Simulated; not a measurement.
KCl across functionals

```
CELL_PARAMETERS angstrom
0.00000 3.15610 3.15610
3.15610 0.00000 3.15610
3.15610 3.15610 0.00000
ATOMIC_POSITIONS crystal
K 0.00000 0.00000 0.00000
Cl 0.50000 0.50000 0.50000
```

Atom numbers follow the list: K1, Cl2.

Structure: COD 9003114, as refined from experiment and not relaxed.

One fixed cell is solved with several functionals by LAPW (all electrons), scalar-relativistically. A positive pressure means that the functional wants a larger cell.

Sampling and basis: a Γ-centred 7×7×7 k mesh, Fermi–Dirac smearing of 0.03 eV, basis error target 0.5 meV/atom, no spin polarisation.

Task: One of the runs gave P (GPa) = -2.08, gap over the k mesh and a high-symmetry path (eV) = 4.71, lowest level at Γ above −25 eV, from the valence-band top or, without a gap, the Fermi level (eV) = -12.04. Which setting was it?
A. LDA
B. r²SCAN
C. PBE
D. PBEsol

Result: A. The full set:
```json
{"setting": "PBE", "P (GPa)": "0.58", "gap over the k mesh and a high-symmetry path (eV)": "5.16", "lowest level at Γ above −25 eV, from the valence-band top or, without a gap, the Fermi level (eV)": "-12.11"}
{"setting": "LDA", "P (GPa)": "-2.08", "gap over the k mesh and a high-symmetry path (eV)": "4.71", "lowest level at Γ above −25 eV, from the valence-band top or, without a gap, the Fermi level (eV)": "-12.04"}
{"setting": "PBEsol", "P (GPa)": "-0.56", "gap over the k mesh and a high-symmetry path (eV)": "5.00", "lowest level at Γ above −25 eV, from the valence-band top or, without a gap, the Fermi level (eV)": "-12.08"}
{"setting": "r²SCAN", "P (GPa)": "-0.18", "gap over the k mesh and a high-symmetry path (eV)": "5.79", "lowest level at Γ above −25 eV, from the valence-band top or, without a gap, the Fermi level (eV)": "-12.66"}
```

Run times: 4 timed runs behind this (inputs of 2 atoms) took 5 to 11 s of wall time each, on one thread of Intel Xeon Platinum 8488C (Sapphire Rapids), where recorded. Launch command: `dft run input.yaml --threads 1 --pin off --max-ram 2048MiB --backend cpu --events-out ev --progress --plain --runs-dir out`. Some hosts were shared with other jobs. The program was a development build.
